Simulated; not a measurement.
BaSi2:

```
Ba Si
1.0
     4.06203    0.00000    0.00000
    -2.03101    3.51782    0.00000
     0.00000    0.00000    5.40911
Ba Si
1 2
Direct
  0.00000 0.00000 0.00000
  0.33333 0.66667 0.43576
  0.66667 0.33333 0.56424
```

The cell is a database's computed one.

| Quantity | Value |
| --- | --- |
| Program | unnamed code |
| Task | relaxation of cell and atoms |
| Functional | PBE |
| Dispersion | D4 |
| Potentials or basis | built-in PAW |
| Cutoff | 420 eV (not typed: the program's choice for these potentials) |
| k mesh | 8 × 8 × 5 |
| Occupations | fermi-dirac, width 0.05 eV |
| Spin | no spin polarisation |

At the start: volume 25.76 Å³/atom.

**Question.** Where does the relaxation end?

**Answer.** It ends after 7 steps and the volume is 24.76 Å³/atom (-3.9 %); space group P-3m1 (No. 164, to 0.05 Å).

Step by step:
| step | energy change (eV) | largest force (eV/Å) | volume (Å³) |
| --- | --- | --- | --- |
| 1 | 0.0000 | 0.0941 | 77.29 |
| 2 | -0.0189 | 0.1344 | 74.10 |
| 3 | -0.0211 | 0.0490 | 74.56 |
| 4 | -0.0215 | 0.0032 | 74.28 |
| 5 | -0.0216 | 0.0049 | 74.32 |
| 6 | -0.0216 | 0.0001 | 74.29 |
| 7 | -0.0215 | 0.0001 | 74.29 |

Final structure:
```xyz
3
Lattice="4.0289 0.0000 0.0000 -2.0144 3.4891 0.0000 0.0000 0.0000 5.2850" Properties=species:S:1:pos:R:3 pbc="T T T"
Ba    0.0000    0.0000    0.0000
Si    0.0000    2.3261    2.2965
Si    2.0144    1.1630    2.9885
```

Caveat: the plane-wave basis is chosen anew once the cell has moved, so the energies of steps on either side of that aren't comparable.

Run time: the PBE+D4 cell relaxation behind this (3 atoms in its input) took 5.9 s of wall time on 2 threads of Intel Xeon Platinum 8488C (Sapphire Rapids), with a peak memory of 0.45 GiB. Launch command: `dft run input.yaml --threads 2 --pin off --max-ram 5632MiB --backend cpu --events-out ev --progress --plain --runs-dir out`. The host was shared with other jobs. The program was a development build.
